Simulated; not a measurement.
**SnTe under changes of volume**

One of the cells (31.281 Å³/atom); the others are scaled copies at fixed shape and fractional positions:

```xyz
2
Lattice="0.0000 3.1509 3.1509 3.1509 0.0000 3.1509 3.1509 3.1509 0.0000" Properties=species:S:1:pos:R:3 pbc="T T T"
Te    3.1509    3.1509    3.1509
Sn    0.0000    0.0000    0.0000
```

| Property | Result |
| --- | --- |
| Program | unnamed code |
| Functional | r2SCAN |
| Potentials or basis | all-electron LAPW, scalar-relativistic |
| Cutoff | 185 eV (chosen from the basis error) |
| Basis error allowed | 0.001 eV/atom |
| k mesh | 7 × 7 × 7 |
| Occupations | fermi-dirac, width 0.05 eV |
| Spin | no spin polarisation |

```tsv
volume (Å³/atom)	energy over the lowest point (meV/atom)	pressure (GPa)
29.404	42.14	5.1
30.030	?	?
30.656	12.54	2.6
31.281	4.55	1.5
31.907	0.51	0.6
32.532	0.00	-0.3
33.158	2.69	-1.1
```

What does the run at 30.030 Å³/atom give?

Energy over the lowest point 24.90 meV/atom; pressure 3.8 GPa.

Worked out: A Birch-Murnaghan fit of order 3 (a polynomial in V^(-2/3)) to the other rows has its minimum at 32.31 Å³/atom with B0 = V·E''(V) = 44 GPa and B' = 4.4. It gives 24.90 meV/atom at 30.030 Å³/atom, against the run's 24.90, and -dE/dV = 3.8 GPa, against 3.8.

Energies are extrapolated to zero smearing.

Cost: 7 timed runs behind this (r2SCAN single point; inputs of 2 atoms) needed 4.5 to 4.9 s of wall time each (median 4.6 s), on one thread of Intel Xeon 6975P-C (Granite Rapids). Launch command: `dft run input.yaml --threads 1 --pin off --max-ram 3072MiB --backend cpu --events-out ev --progress --plain --runs-dir out`. The hosts were shared with other jobs. The program was a development build.
